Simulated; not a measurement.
Crystal: GeSe.

```
Se Ge
1.0
     0.00000    2.80845    2.80845
     2.80845    0.00000    2.80845
     2.80845    2.80845    0.00000
Se Ge
1 1
Direct
  0.50000 0.50000 0.50000
  0.00000 0.00000 0.00000
```

Measurements of this composition are mostly on another form, of space group No. 62.

Program: an electronic-structure code. Alike in all runs: task single point; potentials or basis all-electron LAPW, scalar-relativistic; no spin polarisation; cell as given; k mesh 8 × 8 × 8; cutoff (eV) 212; basis error allowed 0.001 eV/atom.

Question: Order these runs on this cell by their pressure, lowest first.
A. level PBE; smearing gaussian 0.1 eV
B. level PBEsol; smearing gaussian 0.02 eV
C. level RPBE; smearing gaussian 0.02 eV

Answer: B (-1.9 GPa), A (1.5 GPa), C (3.2 GPa).

Run times: 3 timed runs behind this (inputs of 2 atoms) took 5.2 to 5.6 s of wall time each, on one thread of Arm Neoverse V2. The hosts were shared with other jobs. The program was a development build.
